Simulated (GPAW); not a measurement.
Crystal: B2W.

```
W B
1.0
     3.02000    0.00000    0.00000
    -1.51000    2.61540    0.00000
     0.00000    0.00000    3.05000
W B
1 2
Direct
  0.00000 0.00000 0.00000
  0.66667 0.33333 0.50000
  0.33333 0.66667 0.50000
```

Base run:

| Item | Value |
| --- | --- |
| Program | GPAW 26.7.0 |
| Functional | PBEsol |
| Potentials or basis | PAW data sets generated in the run's folder for this functional |
| Cutoff | 800 eV |
| Basis | pw |
| k mesh | 8 × 8 × 7 |
| Occupations | fermi-dirac, width 0.05 eV |
| Spin | no spin polarisation |

Its results: pressure 29.4 GPa.

**Question.** The run is repeated on the same cell with these changes: functional from PBEsol to LDA; potentials or basis from PAW data sets generated in the run's folder for this functional to the program's PAW data sets (release 1.2.1) made for this functional. What comes out?

**Answer.** Pressure 21.0 GPa.

Caveats: the pressure on the cell as given is tens of GPa (some runs).

Wall time of the runs with 3 atoms in the input: LDA band structure, 25 s; PBEsol band structure, 29 s. They ran on one thread of Arm Neoverse V2. Each time covers all that its run computed. The hosts were shared with other jobs.
